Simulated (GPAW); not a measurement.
## NbRu3: relaxation of cell and atoms with PBEsol+D3(BJ)

NbRu3:

```
CELL_PARAMETERS angstrom
3.88511 0.00000 0.00000
0.00000 3.88511 0.00000
0.00000 0.00000 3.88511
ATOMIC_POSITIONS crystal
Ru 0.50000 0.00000 0.50000
Ru 0.50000 0.50000 0.00000
Ru 0.00000 0.50000 0.50000
Nb 0.00000 0.00000 0.00000
```

The cell comes from a database or a generator and needn't be the stable form of this composition.

```json
{
 "Program": "GPAW 26.7.0",
 "Task": "relaxation of cell and atoms",
 "Functional": "PBEsol",
 "Dispersion": "D3(BJ)",
 "Potentials or basis": "PAW data sets generated in the run's folder for this functional",
 "Cutoff": "600 eV",
 "Basis": "pw",
 "k mesh": "7 × 7 × 7",
 "Occupations": "fermi-dirac, width 0.05 eV",
 "Spin": "no spin polarisation",
 "Maxiter": "150",
 "Optimizer": "BFGS",
 "Fmax": "0.02 eV/Å",
 "Max steps": "60",
 "Convergence": "density=1e-05 forces=0.0001"
}
```

```json
{
 "Relaxed volume": "13.88 Å³/atom",
 "Relaxed cell": "a = 3.815 Å, b = 3.815 Å, c = 3.815 Å, α = 90.00°, β = 90.00°, γ = 90.00°",
 "Space group after relaxing (to 0.05 Å)": "Pm-3m (No. 221)",
 "Energy gained by relaxing": "37.6 meV/atom",
 "Ionic steps": "4",
 "Pressure after relaxing": "0.0 GPa",
 "Band gap on the k mesh": "none (metal or under the smearing width)",
 "Dispersion energy per atom": "-0.667 eV"
}
```

The path:
```
step  energy change (eV)  largest force (eV/Å)  pressure (GPa)  volume (Å³)
   1              0.0000                0.0000          -15.09        58.64
   2             -0.0701                0.0000          -11.38        57.78
   3             -0.1496                0.0000            0.90        55.36
   4             -0.1502                0.0000           -0.04        55.53
```

Final structure:
```cif
data_structure
_symmetry_space_group_name_H-M 'P 1'
_symmetry_Int_Tables_number 1
_cell_length_a 3.8151
_cell_length_b 3.8151
_cell_length_c 3.8151
_cell_angle_alpha 90.000
_cell_angle_beta 90.000
_cell_angle_gamma 90.000
_cell_volume 55.53
loop_
_atom_site_label
_atom_site_type_symbol
_atom_site_fract_x
_atom_site_fract_y
_atom_site_fract_z
_atom_site_occupancy
Ru1 Ru 0.50000 0.00000 0.50000 1
Ru2 Ru 0.50000 0.50000 0.00000 1
Ru3 Ru 0.00000 0.50000 0.50000 1
Nb1 Nb 0.00000 0.00000 0.00000 1
```

Levels at points of the mesh, in eV from the Fermi level:
```tsv
k point	band 29	band 30	band 31	band 32	band 33	band 34
(0.00, 0.00, 0.00)	1.86	2.42	2.42	2.42	3.83	3.83
```

Wall time 2.1 min on 1 thread of Intel(R) Xeon(R) Platinum 8488C (Sapphire Rapids), with other jobs on the host, peak memory 0.26 GiB.

Caveat: the real-space grid changes only in steps as the cell moves; pairwise dispersion overbinds metals, which lowers pressure and volume.
